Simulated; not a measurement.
## CaPb₃: strain energy, fitted

CaPb₃, Pm-3m, a = 4.862 Å. The structure is a COD entry; whether it is the stable form wasn't checked. The program: PBEsol, PAW, 420 eV, Γ-centred 12×12×12 mesh on 4 atoms, Gaussian smearing 0.10 eV; no spin polarisation. Series: shear of c along a, cell held, atoms fixed by symmetry; x is the strain in per cent (engineering shear). y is the free energy over the unstrained cell, V0 = 28.724 Å³/atom. Symmetry makes y even in x.

| x (%) | y (meV/atom) |
| --- | --- |
| 0.0 | 0.00 |
| 2.0 | 0.93 |
| 4.0 | 3.71 |
| 6.0 | 8.12 |
| 8.0 | 14.12 |
| 12.0 | ? |

Task: Fit y = c2 x² + c4 x⁴ to the other rows, turn c2 into a modulus, and predict the missing energy.

Result: Least squares on the rows shown. y = 0.23334 x² − 0.00019982 x⁴. In eV per unit strain² c2 is 2.333; this is the shear stiffness (E = ½ C V0 γ²): 2 × 2.333 × 160.2 / (28.724) = 26 GPa. At x = 12.0 the fit asked for gives 29.46 meV/atom. The run gave 31.67 meV/atom, so the fit is 2.21 meV/atom too low, 7 % of the span of the series, against an rms of 0.02 meV/atom on the fitted rows. The row lies outside the fitted range. With a term in x⁶ added, a fit to the same known rows predicts 32.67 meV/atom, a smaller miss on the other side.

Spin–orbit coupling is left out, which can shift energies with elements as heavy as these.

Cost: 6 runs of about 7.2 core-minutes in all, on Arm Neoverse V2 (shared hosts).